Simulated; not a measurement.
## Two states of BaY$_{2}$NiO$_{5}$

```
Ba Y Ni O
1.0
    -1.89805    2.90739    5.71434
     1.89805   -2.90739    5.71434
     1.89805    2.90739   -5.71434
Ba Y Ni O
1 2 1 5
Direct
  0.50000 0.00000 0.50000
  0.20270 0.20270 0.00000
  0.79730 0.79730 0.00000
  0.00000 0.50000 0.50000
  0.38950 0.64870 0.74080
  0.90790 0.64870 0.25920
  0.61050 0.35130 0.25920
  0.09210 0.35130 0.74080
  0.00000 0.00000 0.00000
```

Single point with PBEsol, with U_eff = 5.29 eV on Ni d (all-electron-ortho-atomic projectors). Cutoff 420 eV, PAW datasets, 6×6×6 Γ-centred k mesh, fermi-dirac filling (width 0.1 eV).

State A: Ni4 up (collinear spin). State B: no moments (no spin polarisation).

**Question.** Which state is lower, and how do they differ?

**Answer.** State A is lower by 151.5 meV an atom at zero smearing; in free energy at this smearing B lies +149.3 meV an atom from A.

| state | free energy (meV/atom) | largest moment in a small sphere (μB) | net moment (μB/cell) | gap on mesh (eV) | pressure (GPa) | largest force (eV/Å) |
| --- | --- | --- | --- | --- | --- | --- |
| A | 0.0 | 1.61 | 2.00 | 1.93 | -5.8 | 0.19 |
| B | 149.3 | 0.00 | 0.00 | 0.18 | -7.4 | 0.49 |

Origin: a database entry at a rescaled volume. Caveats: gaps of Fe, Co and Ni magnets come out low on these datasets; the k mesh is coarse if the cell is a metal; the gap is not wide against the smearing.

Of two timed runs behind this (inputs of 9 atoms), the shorter took 18 s of wall time and the longer 2.8 min, on 2 threads of Arm Neoverse V1. Launch command: `dft run input.yaml --threads 2 --pin off --max-ram 5120MiB --backend cpu --events-out ev --progress --plain --runs-dir out`. The hosts were shared with other jobs. The program was a development build.
